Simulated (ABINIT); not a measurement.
# NbB2 (P6/mmm) in ABINIT: further runs

Runs on NbB2. Level: WC. Tasks: equation of state, band structure.

Program: ABINIT 10.8.3 (patched build). These are calculated values, not measurements. Logs are shortened: lines on timing, memory, paths and dates and some standing lists are left out, and cuts for length are marked. The log counts tension as positive stress, the text compression.

## 1. The structure

The structure is hexagonal, space group P6/mmm (No. 191). Conventional cell: a = 3.086 Å, b = 3.086 Å, c = 3.306 Å, α = 90.00°, β = 90.00°, γ = 120.00°. Nb (site symmetry 6/mmm) is surrounded by 12 B at 2.43 Å. B (site symmetry -6m2) has 3 B at 1.78 Å as nearest neighbours.

## 2. Equation of state, WC

Contents of run.abi:

```
# Datasets: one volume each
ndtset 7
getwfk -1
scalecart1 3*0.9795861087
scalecart2 3*0.9864848297
scalecart3 3*0.9932883884
scalecart4 3*1.0000000000
scalecart5 3*1.0066227096
scalecart6 3*1.0131594038
scalecart7 3*1.0196128224

# Pseudopotentials
pp_dirpath "./"
pseudos "Nb.GGA_PBE-JTH.xml, B.GGA_PBE-JTH.xml"

# Structure
acell 3.086 3.086 3.306 Angstrom
rprim
     1.0000000000     0.0000000000     0.0000000000
    -0.5000000000     0.8660254038     0.0000000000
     0.0000000000     0.0000000000     1.0000000000
ntypat 2
znucl 41 5
natom 3
typat 1 2 2
xred
     0.0000000000     0.0000000000     0.0000000000
     0.6666666667     0.3333333333     0.5000000000
     0.3333333333     0.6666666667     0.5000000000

# Plane-wave basis
ecut 15.0
pawecutdg 30.0
pawovlp 30

# k points
kptopt 1
ngkpt 10 10 8
nshiftk 1
shiftk 0.0 0.0 0.0

# Exchange and correlation
ixc 23

# Bands and occupations
nband 14
occopt 3
tsmear 0.05 eV

# SCF cycle
nstep 100
tolvrs 1.0e-9

# Output
iomode 3
prtwf 1
prtden 0
prteig 0
prtebands 0
```

Potentials or basis: JTH PAW PBE v2.0.

The run is started by

```sh
abinit run.abi > log 2>&1
```

run.abo:

```text
.Version 10.8.3 of ABINIT
 DATASET    1 : space group P6/m m m (#191); Bravais hP (primitive hexag.)
================================================================================
 Values of the parameters that define the memory need for DATASET  1.
     intxc =       0    ionmov =       0      iscf =      17    lmnmax =      18
     lnmax =       6     mgfft =      24  mpssoang =       3    mqgrid =    3001
     natom =       3  nloc_mem =       2    nspden =       1   nspinor =       1
    nsppol =       1      nsym =      24    n1xccc =       1    ntypat =       2
    occopt =       3   xclevel =       2
       mpw =         494          nfft =        9600          nkpt =          70
 PAW method is used; the additional fine FFT grid is defined by:
   mgfftf=        32    nfftf =     28800
================================================================================
================================================================================
[... 71 lines left out ...]
 DATASET    7 : space group P6/m m m (#191); Bravais hP (primitive hexag.)
================================================================================
 Values of the parameters that define the memory need for DATASET  7.
     intxc =       0    ionmov =       0      iscf =      17    lmnmax =      18
     lnmax =       6     mgfft =      24  mpssoang =       3    mqgrid =    3001
     natom =       3  nloc_mem =       2    nspden =       1   nspinor =       1
    nsppol =       1      nsym =      24    n1xccc =       1    ntypat =       2
    occopt =       3   xclevel =       2
       mpw =         551          nfft =       13824          nkpt =          70
 PAW method is used; the additional fine FFT grid is defined by:
   mgfftf=        32    nfftf =     28800
================================================================================
================================================================================

--------------------------------------------------------------------------------
------------- Echo of variables that govern the present computation ------------
--------------------------------------------------------------------------------
 -outvars: echo values of preprocessed input variables --------
            acell      5.8316948246E+00  5.8316948246E+00  6.2474345723E+00 Bohr
              amu      9.29063800E+01  1.08110000E+01
             ecut      1.50000000E+01 Hartree
           getwfk          -1
                       outvar_i_n : Printing only first  50 k-points.
              ixc          23
           jdtset        1    2    3    4    5    6    7
                       outvar_i_n : Printing only first  50 k-points.
         kptrlatt       10    0    0      0   10    0      0    0    8
          kptrlen1     4.89592010E+01
          kptrlen2     4.93039954E+01
          kptrlen3     4.96440337E+01
          kptrlen4     4.99794766E+01
          kptrlen5     5.03104761E+01
          kptrlen6     5.06371767E+01
          kptrlen7     5.09597152E+01
            natom           3
            nband          14
[... 96 lines left out ...]

 chkinp: Checking input parameters for consistency, jdtset=   1.

 chkinp: Checking input parameters for consistency, jdtset=   2.
[... 40 lines left out ...]
 getcut: wavevector=  0.0000  0.0000  0.0000  ngfft=  30  30  32
         ecut(hartree)=     30.000   => boxcut(ratio)=   2.12070

--- Pseudopotential description ------------------------------------------------
- pspini: atom type   1  psp file is ./Nb.GGA_PBE-JTH.xml
 Pseudopotential format is: paw10
 basis_size (lnmax)=  6 (lmn_size= 18), orbitals=   0   0   1   1   2   2
 Spheres core radius: rc_sph= 2.22094190
 Shapefunction is BESSEL type: shapef(r,l)=aa(1,l)*jl(q(1,l)*r)+aa(2,l)*jl(q(2,l)*r)
 Radius for shape functions =  1.90969629
 Compensation charge density is not taken into account in XC energy/potential

- pspini: atom type   2  psp file is ./B.GGA_PBE-JTH.xml
 Pseudopotential format is: paw10
 basis_size (lnmax)=  4 (lmn_size=  8), orbitals=   0   0   1   1
 Spheres core radius: rc_sph= 1.70616958
 Shapefunction is SIN type: shapef(r)=[sin(pi*r/rshp)/(pi*r/rshp)]**2
 Radius for shape functions =  1.40269776
 Compensation charge density is not taken into account in XC energy/potential

   4.56948581E+02                                ecore*ucvol(ha*bohr**3)
--------------------------------------------------------------------------------

[... 1314 lines left out ...]
-Cartesian components of stress tensor (GPa)         [Pressure= -1.5170E+01 GPa]
- sigma(1 1)=  1.52737092E+01  sigma(3 2)=  0.00000000E+00
- sigma(2 2)=  1.52737091E+01  sigma(3 1)=  0.00000000E+00
- sigma(3 3)=  1.49621720E+01  sigma(2 1)=  0.00000000E+00

== END DATASET(S) ==============================================================
================================================================================

 -outvars: echo values of variables after computation  --------
            acell      5.8316948246E+00  5.8316948246E+00  6.2474345723E+00 Bohr
           etotal1    -6.3360101989E+01
           etotal2    -6.3362491220E+01
           etotal3    -6.3363956834E+01
           etotal4    -6.3364563366E+01
           etotal5    -6.3364409370E+01
           etotal6    -6.3363554194E+01
           etotal7    -6.3362074257E+01
            fcart1    -1.9639502711E-30 -1.1338872177E-30 -0.0000000000E+00
                       3.9279005423E-30  9.0710977415E-30 -0.0000000000E+00
                      -1.9639502711E-30 -7.9372105238E-30 -0.0000000000E+00
            fcart2    -7.8008636154E-30 -4.5038307082E-30 -0.0000000000E+00
                       3.9004318077E-30  2.2519153541E-30 -0.0000000000E+00
                       3.9004318077E-30  2.2519153541E-30 -0.0000000000E+00
            fcart3    -3.8737156827E-30 -2.2364907921E-30 -0.0000000000E+00
                      -1.5494862731E-29  4.4729815842E-30 -0.0000000000E+00
                       1.9368578413E-29 -2.2364907921E-30 -0.0000000000E+00
            fcart4    -7.6954336151E-30 -2.2214803346E-29 -0.0000000000E+00
[... 52 lines left out ...]
           xangst3     0.0000000000E+00  0.0000000000E+00  0.0000000000E+00
                       1.5326439833E+00  8.8487241635E-01  1.6419057060E+00
                       3.3802247995E-17  1.7697448327E+00  1.6419057060E+00
           xangst4     0.0000000000E+00  0.0000000000E+00  0.0000000000E+00
                       1.5430000000E+00  8.9085146538E-01  1.6530000000E+00
                       3.1119500753E-17  1.7817029308E+00  1.6530000000E+00
           xangst5     0.0000000000E+00  0.0000000000E+00  0.0000000000E+00
                       1.5532188409E+00  8.9675131593E-01  1.6639473390E+00
                       1.2258025802E-16  1.7935026319E+00  1.6639473390E+00
           xangst6     0.0000000000E+00  0.0000000000E+00  0.0000000000E+00
                       1.5633049601E+00  9.0257453953E-01  1.6747524945E+00
                       1.9942117556E-16  1.8051490791E+00  1.6747524945E+00
           xangst7     0.0000000000E+00  0.0000000000E+00  0.0000000000E+00
                       1.5732625850E+00  9.0832357695E-01  1.6854199954E+00
                       1.9794715097E-16  1.8166471539E+00  1.6854199954E+00
             xred      0.0000000000E+00  0.0000000000E+00  0.0000000000E+00
                       6.6666666667E-01  3.3333333333E-01  5.0000000000E-01
                       3.3333333333E-01  6.6666666667E-01  5.0000000000E-01
 Calculation completed.
```

Run time: 89 s. Hardware: 1 thread of Arm Neoverse V2, shared host; peak memory 0.14 GiB.

Results:

```yaml
Equilibrium_volume: 9.14 Å³/atom
Bulk_modulus_at_fixed_shape_and_positions: 300 GPa
Pressure_derivative_of_the_bulk_modulus: 3.9
```

Energy against volume, from the lowest point:
```tsv
volume (Å³/atom)	energy (meV/atom)
8.543	40.47
8.725	18.80
8.907	5.50
9.089	0.00
9.271	1.40
9.452	9.15
9.634	22.58
```

Caveat: the cutoff is too short for stress, so the log's stress isn't used; pressures at fixed basis lie under the slope of the energies; the cell was scaled at fixed shape and fractional positions, which overstates the stiffness of a crystal with free parameters, most of all of layers and chains; the PAW data sets were made with another functional, which shifts forces and pressure a little; the atomic spheres overlap.

## 3. Band structure, WC

Contents of run.abi:

```
ndtset 2

pp_dirpath "./"
pseudos "Nb.GGA_PBE-JTH.xml, B.GGA_PBE-JTH.xml"

acell 5.8316948206 5.8316948206 6.247434568
rprim
     1.0000000000     0.0000000000     0.0000000000
    -0.5000000000     0.8660254038     0.0000000000
     0.0000000000     0.0000000000     1.0000000000
ntypat 2
znucl 41 5
natom 3
typat 1 2 2
xred
     0.0000000000     0.0000000000     0.0000000000
     0.6666666667     0.3333333333     0.5000000000
     0.3333333333     0.6666666667     0.5000000000

ecut 15.0
pawecutdg 30.0

ixc 23

occopt 3
tsmear 0.00183747

nstep 100

iomode 3
prtwf 0
prteig 0
prtebands 0
enunit 1
prtden1 1

kptopt1 1
ngkpt1 10 10 8
nshiftk1 1
shiftk1 0.0 0.0 0.0
nband1 14
tolvrs1 1.0e-9

iscf2 -2
getden2 1
nband2 18
nbdbuf2 2
tolwfr2 1.0e-12
kptopt2 -7
ndivsm2 5
prteig2 1
prtvol2 -3
kptbounds2
     0.0000000000     0.0000000000     0.0000000000
     0.5000000000     0.0000000000     0.0000000000
     0.3333333333     0.3333333333     0.0000000000
     0.0000000000     0.0000000000     0.0000000000
     0.0000000000     0.0000000000     0.5000000000
     0.5000000000     0.0000000000     0.5000000000
     0.3333333333     0.3333333333     0.5000000000
     0.0000000000     0.0000000000     0.5000000000
```

Potentials or basis: JTH PAW PBE v2.0.

The run is started by

```sh
abinit run.abi > log 2>&1
```

run.abo:

```text
.Version 10.8.3 of ABINIT
 DATASET    1 : space group P6/m m m (#191); Bravais hP (primitive hexag.)
================================================================================
 Values of the parameters that define the memory need for DATASET  1.
     intxc =       0    ionmov =       0      iscf =      17    lmnmax =      18
     lnmax =       6     mgfft =      24  mpssoang =       3    mqgrid =    3001
     natom =       3  nloc_mem =       2    nspden =       1   nspinor =       1
    nsppol =       1      nsym =      24    n1xccc =       1    ntypat =       2
    occopt =       3   xclevel =       2
       mpw =         521          nfft =       13824          nkpt =          70
 PAW method is used; the additional fine FFT grid is defined by:
   mgfftf=        32    nfftf =     28800
================================================================================
================================================================================

 DATASET    2 : space group P6/m m m (#191); Bravais hP (primitive hexag.)
================================================================================
 Values of the parameters that define the memory need for DATASET  2.
     intxc =       0    ionmov =       0      iscf =      -2    lmnmax =      18
     lnmax =       6     mgfft =      24  mpssoang =       3    mqgrid =    3001
     natom =       3  nloc_mem =       2    nspden =       1   nspinor =       1
    nsppol =       1      nsym =      24    n1xccc =       1    ntypat =       2
    occopt =       3   xclevel =       2
       mpw =         521          nfft =       13824          nkpt =          56
 PAW method is used; the additional fine FFT grid is defined by:
   mgfftf=        32    nfftf =     28800
================================================================================
================================================================================

--------------------------------------------------------------------------------
------------- Echo of variables that govern the present computation ------------
--------------------------------------------------------------------------------
 -outvars: echo values of preprocessed input variables --------
            acell      5.8316948206E+00  5.8316948206E+00  6.2474345680E+00 Bohr
              amu      9.29063800E+01  1.08110000E+01
             ecut      1.50000000E+01 Hartree
           enunit           1
           getden1          0
           getden2          1
             iscf1         17
             iscf2         -2
              ixc          23
           jdtset        1    2
           kptopt1          1
           kptopt2         -7
         kptrlatt       10    0    0      0   10    0      0    0    8
          kptrlen1     4.99794765E+01
          kptrlen2     3.00000000E+01
            natom           3
            nband1         14
            nband2         18
           nbdbuf1          0
           nbdbuf2          2
           ndtset           2
           ndivsm1          0
           ndivsm2          5
            ngfft          24      24      24
          ngfftdg          30      30      32
             nkpt1         70
             nkpt2         56
            nstep         100
             nsym          24
           ntypat           2
           occopt           3
        pawecutdg      3.00000000E+01 Hartree
         pawxcdev           0
[... 674 lines left out ...]
 Non-SCF case, kpt   56 (  0.00000  0.00000  0.50000), residuals and eigenvalues=
  8.06E-13  3.17E-13  3.55E-13  2.14E-13  2.67E-13  7.56E-13  1.78E-13  2.37E-13
  1.82E-13  5.19E-13  4.90E-13  8.92E-13  5.14E-13  1.74E-13  8.83E-13  9.02E-13
  3.83E-12  2.08E-11
 -1.4996E+00 -6.3976E-01 -6.0725E-01 -6.0725E-01  1.0682E-01  2.2943E-01
  4.7485E-01  4.7485E-01  4.8213E-01  4.8213E-01  5.0365E-01  5.0365E-01
  5.7001E-01  7.0558E-01  8.2360E-01  9.3929E-01  9.5912E-01  9.5912E-01

--- !ResultsGS
iteration_state: {dtset: 2, }
comment   : Summary of ground state results
lattice_vectors:
- [  5.8316948,   0.0000000,   0.0000000, ]
- [ -2.9158474,   5.0503959,   0.0000000, ]
- [  0.0000000,   0.0000000,   6.2474346, ]
lattice_lengths: [   5.83169,    5.83169,    6.24743, ]
lattice_angles: [ 90.000,  90.000, 120.000, ] # degrees, (23, 13, 12)
lattice_volume:   1.8400174E+02
convergence: {deltae:  0.000E+00, res2:  0.000E+00, residm:  9.964E-13, diffor:  0.000E+00, }
etotal    :  -6.33645634E+01
entropy   :   0.00000000E+00
fermie    :   5.46072283E-01
cartesian_stress_tensor: null
pressure_GPa: null
xred      :
- [  0.0000E+00,   0.0000E+00,   0.0000E+00, Nb]
- [  6.6667E-01,   3.3333E-01,   5.0000E-01,  B]
- [  3.3333E-01,   6.6667E-01,   5.0000E-01,  B]
cartesian_forces: null
force_length_stats: {min: null, max: null, mean: null, }
...

 Integrated electronic density in atomic spheres:
 ------------------------------------------------
 Atom  Sphere_radius  Integrated_density
    1        2.22094         10.27139628
    2        1.70617          1.90890437
    3        1.70617          1.90890437

================================================================================

 ----iterations are completed or convergence reached----

 Mean square residual over all n,k,spin=   44.942E-14; max=  99.636E-14
 reduced coordinates (array xred) for    3 atoms
       0.000000000000      0.000000000000      0.000000000000
       0.666666666667      0.333333333333      0.500000000000
       0.333333333333      0.666666666667      0.500000000000

 cartesian coordinates (angstrom) at end:
    1      0.00000000000000     0.00000000000000     0.00000000000000
    2      1.54299999895450     0.89085146477198     1.65299999887520
    3      0.00000000000000     1.78170292954396     1.65299999887520
 length scales=  5.831694820600  5.831694820600  6.247434568000 bohr
              =  3.085999997909  3.085999997909  3.305999997750 angstroms
 Eigenvalues (   eV  ) for nkpt=  56  k points:
 kpt#   1, nband= 18, wtk=  1.00000, kpt=  0.0000  0.0000  0.0000 (reduced coord)
 -40.82920  -17.03383  -16.55497  -16.55497    0.54033   10.53910   10.54545   10.54545
  11.72093   16.16743   16.16743   18.05665   18.05665   19.24001   19.24001   19.35294
  22.60173   23.95974
 kpt#   2, nband= 18, wtk=  1.00000, kpt=  0.0556  0.0000  0.0000 (reduced coord)
 -40.82642  -17.02954  -16.58024  -16.56075    0.60461   10.37910   10.56543   10.59078
  11.60706   16.13446   16.33166   17.59233   17.68729   19.59485   19.63970   19.77031
  22.37062   24.05309
 kpt#   3, nband= 18, wtk=  1.00000, kpt=  0.1111  0.0000  0.0000 (reduced coord)
 -40.81821  -17.01766  -16.65108  -16.57664    0.79481    9.93088   10.61737   10.72924
  11.31819   16.04208   16.75043   16.84312   17.17880   20.18169   20.30062   20.76470
  21.83203   24.30455
 kpt#   4, nband= 18, wtk=  1.00000, kpt=  0.1667  0.0000  0.0000 (reduced coord)
 -40.80570  -16.99973  -16.75887  -16.60107    1.10172    9.30263   10.67891   10.90045
  10.95130   15.90516   16.20039   16.82392   17.24067   20.58975   21.29553   21.32473
  21.93492   24.61250
 kpt#   5, nband= 18, wtk=  1.00000, kpt=  0.2222  0.0000  0.0000 (reduced coord)
[... 193 lines left out ...]
  12.30400   14.51121   15.61696   15.87265   16.09719   21.17617   23.31853   24.17355
  26.35557   28.05979
 kpt#  54, nband= 18, wtk=  1.00000, kpt=  0.0667  0.0667  0.5000 (reduced coord)
 -40.79352  -17.38579  -16.62162  -16.54655    2.94611    6.63863   11.00840   11.24977
  12.94388   14.06926   14.83281   15.05009   15.67314   20.25734   22.88727   24.73776
  26.15136   27.15786
 kpt#  55, nband= 18, wtk=  1.00000, kpt=  0.0333  0.0333  0.5000 (reduced coord)
 -40.80218  -17.40279  -16.54922  -16.52957    2.91637    6.34415   12.02081   12.08607
  13.48177   13.79699   13.96825   14.01983   15.55170   19.50313   22.54037   25.24386
  26.10353   26.47083
 kpt#  56, nband= 18, wtk=  1.00000, kpt=  0.0000  0.0000  0.5000 (reduced coord)
 -40.80526  -17.40878  -16.52415  -16.52415    2.90670    6.24298   12.92138   12.92138
  13.11954   13.11954   13.70510   13.70510   15.51077   19.19990   22.41126   25.55941
  26.09885   26.09885

== END DATASET(S) ==============================================================
================================================================================

 -outvars: echo values of variables after computation  --------
            acell      5.8316948206E+00  5.8316948206E+00  6.2474345680E+00 Bohr
           etotal1    -6.3364563367E+01
            fcart1    -0.0000000000E+00 -0.0000000000E+00 -0.0000000000E+00
                       5.7715752152E-30 -3.3322205041E-30 -0.0000000000E+00
                      -5.7715752152E-30  3.3322205041E-30 -0.0000000000E+00
            rprim      1.0000000000E+00  0.0000000000E+00  0.0000000000E+00
                      -5.0000000000E-01  8.6602540380E-01  0.0000000000E+00
                       0.0000000000E+00  0.0000000000E+00  1.0000000000E+00
           strten1    -3.9644318273E-05 -3.9644318757E-05  1.2845707855E-05
                       0.0000000000E+00  0.0000000000E+00  0.0000000000E+00
           xangst      0.0000000000E+00  0.0000000000E+00  0.0000000000E+00
                       1.5429999990E+00  8.9085146477E-01  1.6529999989E+00
                       2.0242691361E-16  1.7817029295E+00  1.6529999989E+00
             xred      0.0000000000E+00  0.0000000000E+00  0.0000000000E+00
                       6.6666666667E-01  3.3333333333E-01  5.0000000000E-01
                       3.3333333333E-01  6.6666666667E-01  5.0000000000E-01
 Calculation completed.
```

Run time: 24 s. Hardware: 1 thread of Arm Neoverse V2, shared host; peak memory 0.1 GiB.

Results:

```
Free energy            : -1724.2376 eV
Band gap on the k mesh : none (metal or under the smearing width)
```

Levels at the corners of the path, in eV from the Fermi level:
```csv
point,band 6,band 7,band 8,band 9,band 10,band 11,band 12,band 13
Γ,-4.32,-4.31,-4.31,-3.14,1.31,1.31,3.20,3.20
M,-9.78,-5.25,-4.48,-4.23,0.36,1.78,2.66,3.27
K,-9.12,-8.53,-3.80,-3.80,0.07,0.07,1.14,7.44
Γ,-4.32,-4.31,-4.31,-3.14,1.31,1.31,3.20,3.20
A,-8.62,-1.94,-1.94,-1.74,-1.74,-1.15,-1.15,0.65
L,-8.16,-6.27,-5.84,-3.36,2.19,3.04,3.66,5.15
H,-10.19,-6.17,-4.30,-4.30,2.28,4.74,4.74,5.18
A,-8.62,-1.94,-1.94,-1.74,-1.74,-1.15,-1.15,0.65
```

Caveat: the cutoff is too short for stress, so the log's stress isn't used; the PAW data sets were made with another functional, which shifts forces and pressure a little; the atomic spheres overlap.
